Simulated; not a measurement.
The system is HgTe.

```
Hg Te
1.0
     0.00000    3.18000    3.18000
     3.18000    0.00000    3.18000
     3.18000    3.18000    0.00000
Hg Te
1 1
Direct
  0.00000 0.00000 0.00000
  0.50000 0.50000 0.50000
```

Measurements of this composition are mostly on another form, of space group No. 216.

- Program: an electronic-structure code
- Task: relaxation of cell and atoms
- Functional: PBEsol
- Potentials or basis: built-in PAW
- Cutoff: 420 eV (not typed: the program's choice for these potentials)
- k mesh: 7 × 7 × 7
- Occupations: fermi-dirac, width 0.05 eV
- Spin: no spin polarisation

At the start: volume 32.16 Å³/atom.

**Question.** Where does the relaxation end?

**Answer.** It ends after 5 steps and the volume is 27.03 Å³/atom (-15.9 %); space group Fm-3m (No. 225, to 0.05 Å).

The path:
| step | energy change (eV) | largest force (eV/Å) | volume (Å³) |
| --- | --- | --- | --- |
| 1 | 0.0000 | 0.0000 | 64.31 |
| 2 | -0.2468 | 0.0000 | 55.36 |
| 3 | -0.2516 | 0.0000 | 53.40 |
| 4 | -0.2528 | 0.0000 | 54.06 |
| 5 | -0.2510 | 0.0000 | 54.06 |

Final structure:
```xyz
2
Lattice="0.0000 3.0012 3.0012 3.0012 0.0000 3.0012 3.0012 3.0012 0.0000" Properties=species:S:1:pos:R:3 pbc="T T T"
Hg    0.0000    0.0000    0.0000
Te    3.0012    3.0012    3.0012
```

Caveat: the volume moved by over 15 %; the plane-wave basis is chosen anew once the cell has moved, so the energies of steps on either side of that aren't comparable; the volume moved by -16 % from the deposited cell, more than functionals usually miss; the PAW data sets come from PBE, with cores solved anew for the run's functional, which leaves a small shift of forces and pressure.

Time and hardware: the PBEsol cell relaxation behind this (2 atoms in its input) took 5 s (wall time) on 2 threads of Arm Neoverse V1, with a peak memory of 0.34 GiB. Launch command: `dft run input.yaml --threads 2 --pin off --max-ram 5632MiB --backend cpu --events-out ev --progress --plain --runs-dir out`. The host was shared with other jobs. The program was a development build.
